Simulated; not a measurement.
ZrSnTe:

```xyz
6
Lattice="4.0971 0.0000 0.0000 0.0000 4.0971 0.0000 0.0000 0.0000 8.7858" Properties=species:S:1:pos:R:3 pbc="T T T"
Te    0.0000    2.0485    3.3438
Te    2.0485    0.0000    5.4421
Sn    2.0485    2.0485    0.0000
Sn    0.0000    0.0000    0.0000
Zr    0.0000    2.0485    6.4702
Zr    2.0485    0.0000    2.3156
```

The cell comes from a database or a generator and needn't be the stable form of this composition.

Base run:

```yaml
Program: an electronic-structure code
Functional: r2SCAN
Potentials_or_basis: built-in PAW
Cutoff: 500 eV
Density_cutoff: 2000 eV
k_mesh: 5 × 5 × 3
Occupations: fermi-dirac, width 0.05 eV
Spin: no spin polarisation
```

Its results: band gap on the k mesh none (metal or under the smearing width); pressure -0.1 GPa; largest force 0.030 eV/Å.

Question: After a change of settings the same cell gave: band gap on the k mesh none (metal or under the smearing width); pressure 5.7 GPa; largest force 0.118 eV/Å. Which change was it?
A. functional from r2SCAN to PBEsol; cutoff from 500 eV to 420 eV; density cutoff from 2000 eV to 1680 eV
B. functional from r2SCAN to BLYP; cutoff from 500 eV to 420 eV; density cutoff from 2000 eV to 1680 eV
C. functional from r2SCAN to LDA; cutoff from 500 eV to 420 eV; density cutoff from 2000 eV to 1680 eV
D. functional from r2SCAN to PBEsol; cutoff from 500 eV to 420 eV; density cutoff from 2000 eV to 1680 eV; k mesh from 5 × 5 × 3 to 7 × 7 × 3

Answer: B.

Caveats: the PAW data sets come from PBE, with cores solved anew for the run's functional, which leaves a small shift of forces and pressure; the potentials were made for another functional, which shifts forces and pressure (some runs).

Not every run made on this cell is shown here.

Wall-clock times with 6 atoms in the input: PBEsol single point, 9.6 s on one thread; BLYP band structure, 17 s on 2 threads; PBEsol band structure, 17 s on 2 threads; LDA band structure, 28 s on 2 threads; r2SCAN band structure, 31 s on 2 threads. They ran on Arm Neoverse V1 or Intel Xeon at 2.3 GHz. Launch command of the longest: `dft run input.yaml --threads 2 --pin off --max-ram 5632MiB --backend cpu --events-out ev --progress --plain --runs-dir out`. Each time covers all that its run computed. The hosts were shared, and the program was a development build.
